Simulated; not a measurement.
**AlGaAs2 with In: from mixing energies to a miscibility estimate**

Method: DFT PBEsol, scalar-relativistic, plane waves, PAW. Run with 420 eV cutoff, 6×6×6 k-mesh, Gaussian smearing of 0.01 eV, no spin polarisation.

Starting point, cell and atoms relaxed:

```
CELL_PARAMETERS angstrom
0.00000 -2.31433 6.54431
0.00000 -6.94299 0.00000
6.01281 -3.47150 0.00000
ATOMIC_POSITIONS crystal
Al 0.99932 0.66689 0.66667
Al 0.99932 0.33356 0.33333
Al 0.99932 0.00023 0.00000
Ga 0.50040 0.16653 0.66667
Ga 0.50040 0.83320 0.33333
Ga 0.50040 0.49987 0.00000
As 0.37500 0.54167 0.66667
As 0.37500 0.20833 0.33333
As 0.37500 0.87500 0.00000
As 0.87528 0.04157 0.66667
As 0.87528 0.70824 0.33333
As 0.87528 0.37491 0.00000
```

In takes some of the 3 Ga sites (atoms counted from 1 above); cell and atoms relax within the symmetry of each ordered start. Mixing energies are taken at zero smearing, per mixed site, over the two end members in this structure (R3m (160); 22.77 and 25.39 Å³/atom), which needn't be the usual structure of either.

The lowest cell of each fraction:

| x(In) | sites with In | ΔH (meV/site) |
| --- | --- | --- |
| 0.333 | 6 | -8.0 |
| 0.667 | 4 5 | -6.8 |

Read these as a regular solution, ΔH = Ω x(1 − x). What Ω does each fraction give, and does one Ω describe them?

```
x(In) x(1 − x)  Ω (meV) ideal entropy (k_B/site)
0.333    0.2222      -36                     0.637
0.667    0.2222      -31                     0.637
```

A least-squares fit gives Ω = -33 meV. The values spread by 5 meV, so the parabola is a rough summary: ordered cells differ in their arrangement as well as their fraction, and the curve can be lopsided.

What does that say about mixing at finite temperature?

ΔH < 0 at all fractions computed: these ordered cells lie below the end members, which points to ordering rather than separation on cooling, though a random alloy needn't have ΔH < 0. The scale |Ω|/2k_B = 190 K shows how far up ordering could reach in mean field, but these are already ordered cells, so a random alloy would lie higher. The estimate takes small ordered cells for a random alloy and leaves out vibrations, short-range order, melting and other structures, so it gives a scale, not a phase diagram.

1 further run of this set didn't finish or converge.

Cost: 4 runs of about 49 core-minutes in all, on Arm Neoverse V1 (shared hosts).